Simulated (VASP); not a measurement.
Crystal: TiNCl.

```xyz
6
Lattice="3.2580 0.0000 0.0000 0.0000 3.9370 0.0000 0.0000 0.0000 7.8030" Properties=species:S:1:pos:R:3 pbc="T T T"
Ti    1.6290    0.0000    7.0227
Ti    0.0000    1.9685    0.7803
Cl    0.0000    0.0000    5.2280
Cl    1.6290    1.9685    2.5750
N     0.0000    0.0000    0.3901
N     1.6290    1.9685    7.4128
```

| Quantity | Value |
| --- | --- |
| Program | VASP 6.6.1 |
| Task | relaxation of cell and atoms |
| Functional | PBE |
| Potentials or basis | VASP PAW PBE potentials, release 64 (Ti_sv, Cl_h, N_h) |
| Cutoff | 980 eV |
| k mesh | 6 × 5 × 3 |
| Occupations | fermi-dirac, width 0.05 eV |
| Spin | no spin polarisation |

At the start: pressure 2.7 GPa; volume 16.68 Å³/atom.

Task: Where does the relaxation end?

Result: Over 22 steps the energy falls by 11.3 meV/atom and the volume is 18.47 Å³/atom (+10.7 %); space group Pmmn (No. 59, to 0.05 Å).

The path:
| step | energy change (eV) | largest force (eV/Å) | pressure (GPa) | volume (Å³) |
| --- | --- | --- | --- | --- |
| 1 | 0.0000 | 0.4932 | 2.67 | 100.09 |
| 2 | -0.0157 | 0.4396 | -2.04 | 104.16 |
| 3 | -0.0315 | 0.1677 | -0.18 | 102.43 |
| 4 | -0.0362 | 0.1493 | 0.28 | 102.48 |
| 5 | -0.0364 | 0.1584 | 0.39 | 102.49 |
| 6 | -0.0397 | 0.1195 | 0.11 | 103.12 |
| 7 | -0.0404 | 0.0950 | -0.30 | 104.07 |
| 8 | -0.0408 | 0.0809 | -0.20 | 103.75 |
| 9 | -0.0431 | 0.0751 | -0.15 | 103.99 |
| 10 | -0.0492 | 0.0689 | -0.09 | 104.73 |
| 11 | -0.0578 | 0.0984 | 0.04 | 106.19 |
| 12 | -0.0614 | 0.1673 | 0.47 | 109.10 |
| 13 | -0.0639 | 0.0538 | -0.56 | 110.95 |
| 14 | -0.0641 | 0.0798 | -0.30 | 110.51 |
| 15 | -0.0664 | 0.0745 | 0.01 | 110.49 |
| 16 | -0.0667 | 0.0723 | 0.15 | 110.48 |
| 17 | -0.0674 | 0.0471 | -0.10 | 110.78 |
| 18 | -0.0675 | 0.0585 | -0.16 | 110.88 |
| 19 | -0.0679 | 0.0063 | 0.04 | 110.75 |
| 20 | -0.0679 | 0.0017 | 0.03 | 110.76 |
| 21 | -0.0679 | 0.0012 | 0.03 | 110.76 |
| 22 | -0.0679 | 0.0054 | -0.01 | 110.83 |

Final structure:
```cif
data_structure
_symmetry_space_group_name_H-M 'P 1'
_symmetry_Int_Tables_number 1
_cell_length_a 3.2748
_cell_length_b 3.9644
_cell_length_c 8.5365
_cell_angle_alpha 90.000
_cell_angle_beta 90.000
_cell_angle_gamma 90.000
_cell_volume 110.83
loop_
_atom_site_label
_atom_site_type_symbol
_atom_site_fract_x
_atom_site_fract_y
_atom_site_fract_z
_atom_site_occupancy
Ti1 Ti 0.50000 0.00000 0.91002 1
Ti2 Ti 0.00000 0.50000 0.08998 1
Cl1 Cl 0.00000 0.00000 0.69414 1
Cl2 Cl 0.50000 0.50000 0.30586 1
N1 N 0.00000 0.00000 0.04471 1
N2 N 0.50000 0.50000 0.95529 1
```

Caveat: this functional lacks dispersion, which binds the layers, so the pressure and a relaxed spacing across them are unreliable; the volume moved by +11 % from the deposited cell, more than functionals usually miss.

Cost: the PBE cell relaxation behind this (6 atoms in its input) took 19 min on one MPI rank of Intel Xeon 6975P-C (Granite Rapids). The command was `mpirun -np 1 vasp_std > vasp.out`. The host was shared, so the time is rough.
